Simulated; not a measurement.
Density of states of a GeS cell (a random packing of atoms, relaxed), per eV and atom, broadened by Gaussian smearing of width 0.1 eV and averaged over bins of 0.4 eV, from 8 eV under the Fermi level at most up to where the solved bands end.

These are results of DFT r2SCAN, scalar-relativistic, plane waves, PAW, not measurements.

Settings: cutoff 500 eV, Γ-centred mesh 3×4×4 on the computed 16-atom cell, Gaussian smearing of 0.10 eV; no spin polarisation.

```
Ge S
1.0
     8.45844    0.35263    0.73200
     0.50198    6.76525    0.19979
     0.76381    0.13713    7.31555
Ge S
8 8
Direct
  0.93843 0.21840 0.01360
  0.34344 0.88812 0.93083
  0.78862 0.15253 0.74046
  0.32826 0.99177 0.58446
  0.70976 0.07009 0.25677
  0.74582 0.49170 0.44829
  0.08259 0.80961 0.29763
  0.81317 0.68337 0.81065
  0.90834 0.54224 0.07365
  0.62401 0.45616 0.79139
  0.17791 0.74108 0.58422
  0.16974 0.11835 0.13586
  0.54444 0.33403 0.36330
  0.31330 0.63536 0.12587
  0.60836 0.83518 0.46977
  0.62064 0.96819 0.97879
```

| E − E_F (eV) | total | S 3p | Ge 4p | Ge 4s | S 3s |
| --- | --- | --- | --- | --- | --- |
| -7.85 | 0.336 | 0.096 | 0.035 | 0.156 | 0.046 |
| -7.45 | 0.171 | 0.052 | 0.017 | 0.077 | 0.025 |
| -7.05 | 0.242 | 0.080 | 0.023 | 0.097 | 0.041 |
| -6.65 | 0.084 | 0.030 | 0.007 | 0.032 | 0.014 |
| -6.25 | 0.001 | 0.000 | 0.000 | 0.000 | 0.000 |
| -5.85 | 0.197 | 0.112 | 0.074 | 0.006 | 0.004 |
| -5.45 | 0.424 | 0.243 | 0.153 | 0.011 | 0.012 |
| -5.05 | 0.634 | 0.382 | 0.214 | 0.016 | 0.016 |
| -4.65 | 0.619 | 0.388 | 0.190 | 0.019 | 0.015 |
| -4.25 | 0.606 | 0.387 | 0.176 | 0.024 | 0.013 |
| -3.85 | 0.590 | 0.388 | 0.162 | 0.023 | 0.011 |
| -3.45 | 0.606 | 0.404 | 0.158 | 0.027 | 0.011 |
| -3.05 | 0.663 | 0.452 | 0.160 | 0.031 | 0.012 |
| -2.65 | 0.708 | 0.481 | 0.156 | 0.049 | 0.011 |
| -2.25 | 0.621 | 0.411 | 0.135 | 0.055 | 0.012 |
| -1.85 | 0.543 | 0.352 | 0.112 | 0.062 | 0.008 |
| -1.45 | 0.599 | 0.406 | 0.109 | 0.067 | 0.007 |
| -1.05 | 0.465 | 0.273 | 0.101 | 0.077 | 0.005 |
| -0.65 | 0.225 | 0.124 | 0.054 | 0.040 | 0.003 |
| -0.25 | 0.000 | 0.000 | 0.000 | 0.000 | 0.000 |
| 0.15 | 0.000 | 0.000 | 0.000 | 0.000 | 0.000 |
| 0.55 | 0.222 | 0.055 | 0.109 | 0.035 | 0.013 |
| 0.95 | 0.325 | 0.081 | 0.166 | 0.047 | 0.015 |
| 1.35 | 0.434 | 0.097 | 0.243 | 0.047 | 0.021 |

The columns after the total are the largest Löwdin projections on the valence shells of the potentials, so they needn't add up, and the weight of a shell that a potential lacks goes to other orbitals. The cell has a gap on the mesh of 1.13 eV.

The relaxation stopped before its thresholds.

The k mesh is coarse. An odd mesh misses points on the zone edge, so a gap read on it can be too wide.

Cost: 2 runs of about 43 core-minutes in all (earlier runs that led there not counted), on Intel Xeon Processor @ 2.50GHz (Skylake/Cascade Lake) (shared hosts).